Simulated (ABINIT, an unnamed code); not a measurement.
This is a calculation of CSO for the unnamed code. The cell comes from a database or a generator and needn't be the stable form of this composition.

Contents of input.yaml:

```yaml
crystal:
  lattice:
    - [2.600716, -3.627861, 0.0]
    - [2.600716, 3.627861, 0.0]
    - [-0.93099, 0.0, 4.141623]
  atoms:
    - { symbol: S, position: [0.311682, 0.311682, 0.998505] }
    - { symbol: O, position: [0.783742, 0.783742, 0.436429] }
    - { symbol: C, position: [0.580387, 0.580387, 0.248345] }
kpoints:
  mp_grid: { grid: [7, 7, 7] }
scf:
  occupations: { method: fermi_dirac, width: 0.05 }
hamiltonian:
  xc: pbesol
  pseudopotentials: { kind: all_electron, lapw: { basis_error: 0.001 } }
output:
  forces: true
  stress: true
  eigenvalues: true
  populations: true
```

Potentials or basis: all-electron LAPW, scalar-relativistic.

The run is started by

```console
$ dft run input.yaml --threads 2 --pin off --max-ram 8192MiB --backend cpu --events-out ev --progress --plain --runs-dir out
```

Task: Set up the same calculation for ABINIT 10.8.3 (patched build). Potentials or basis there: PseudoDojo NC SR PBEsol v0.4.1 standard, cutoff 1143 eV.

Result: As run (cutoffs and basis follow the program's own potentials, and thresholds, step limits or extra output files can differ):

Contents of run.abi:

```
# Pseudopotentials
pp_dirpath "./"
pseudos "S.upf, O.upf, C.upf"

# Structure
acell 3*1.0
rprim
     4.9146409679    -6.8556637082     0.0000000000
     4.9146409679     6.8556637082     0.0000000000
    -1.7593161248     0.0000000000     7.8265331815
ntypat 3
znucl 16 8 6
natom 3
typat 1 2 3
xred
     0.3116820000     0.3116820000     0.9985050000
     0.7837420000     0.7837420000     0.4364290000
     0.5803870000     0.5803870000     0.2483450000
chkprim 0
chksymtnons 0
tolsym 1.0e-6

# Plane-wave basis
ecut 42.0

# k points
kptopt 1
ngkpt 7 7 7
nshiftk 1
shiftk 0.0 0.0 0.0

# Exchange and correlation
ixc -116133

# Bands and occupations
nband 12
occopt 3
tsmear 0.00183747

# SCF cycle
nstep 100
tolvrs 1.0e-10

# Output
iomode 3
prtwf 0
prtden 0
prteig 0
prtebands 0
```

Potentials or basis: PseudoDojo NC SR PBEsol v0.4.1 standard.

The run is started by

```sh
$ mpirun --bind-to none -np 4 abinit run.abi > log 2>&1
```

Both were run:

|  | unnamed code | ABINIT |
| --- | --- | --- |
| Pressure | -0.7 GPa | -0.7 GPa |
| Largest force | 1.014 eV/Å | 1.077 eV/Å |

Where the unnamed code's input types no cutoff or centring, it takes its own default and a Γ-centred mesh.

Pressure is positive in compression.

Wall times with 3 atoms in the input: PBEsol single point in the unnamed code, 1.8 min on 2 threads of Intel Xeon Platinum 8488C (Sapphire Rapids). The hosts were shared, and the unnamed code was a development build.
